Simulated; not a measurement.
## NaCaAlSi2O7 — ²⁷Al nuclear quadrupole resonance

Cell: a computed structure from the Materials Project (it need not be an observed phase), taken as it stands.

```cif
data_NaCaAlSi2O7
_symmetry_space_group_name_H-M 'Cmm2'
_symmetry_Int_Tables_number 35
_cell_length_a 10.8863
_cell_length_b 10.9174
_cell_length_c 5.1082
_cell_angle_alpha 90.000
_cell_angle_beta 90.000
_cell_angle_gamma 90.000
loop_
_atom_site_label
_atom_site_type_symbol
_atom_site_symmetry_multiplicity
_atom_site_Wyckoff_symbol
_atom_site_fract_x
_atom_site_fract_y
_atom_site_fract_z
Na Na 4 d 0.3414 0.0000 0.5149
Ca Ca 4 e 0.5000 0.3355 0.4873
Al Al 4 c 0.2500 0.2500 0.0008
Si7 Si 4 d 0.1417 0.0000 0.9540
Si8 Si 4 e 0.5000 0.1428 0.0455
O11 O 4 d 0.1348 0.0000 0.2675
O12 O 4 e 0.5000 0.1536 0.7327
O15 O 2 b 0.5000 0.0000 0.1569
O16 O 2 a 0.0000 0.0000 0.8178
O17 O 8 f 0.6195 0.7912 0.1911
O18 O 8 f 0.7965 0.1215 0.8139
```

One atom of each set is listed; the run and its k-mesh use a cell of 24 atoms with edges of 7.71, 7.71, 5.11 Å.

The numbers come from a DFT calculation (PBE, plane waves and PAW, scalar-relativistic, 420 eV cutoff, Γ-centred 3×3×4 k-points, Fermi–Dirac smearing 0.02 eV).

²⁷Al: I = 5/2, Q = 146.6 mb (year-2017 value). Static lattice, zero field.

(1) The simulated lines lie at 1.15, 1.88 MHz. What are |C_Q|, η and |V_zz| at Al?

Answers

(1) For I = 5/2 and η = 0 the lines are 3|C_Q|/20 and twice that; η pulls their ratio below 2. Here |C_Q| = 6.49 MHz, η = 0.43 and |V_zz| = 1.83 × 10²¹ V/m². The calculation gives V_zz positive; the lines don't show the sign. The site has 4 O at 1.77–1.78 Å.

The largest force is 0.3 eV/Å, so the atoms aren't at the calculated equilibrium and relaxing them would move these values.

The run behind this (24 atoms in its input) took 60 s of wall time on one thread of Arm Neoverse V2. The command was `dft run input.yaml --threads 1 --pin off --max-ram 2560MiB --backend cpu --events-out ev --progress --plain --runs-dir out`. The host was shared, so the time is rough. The program was a development build.
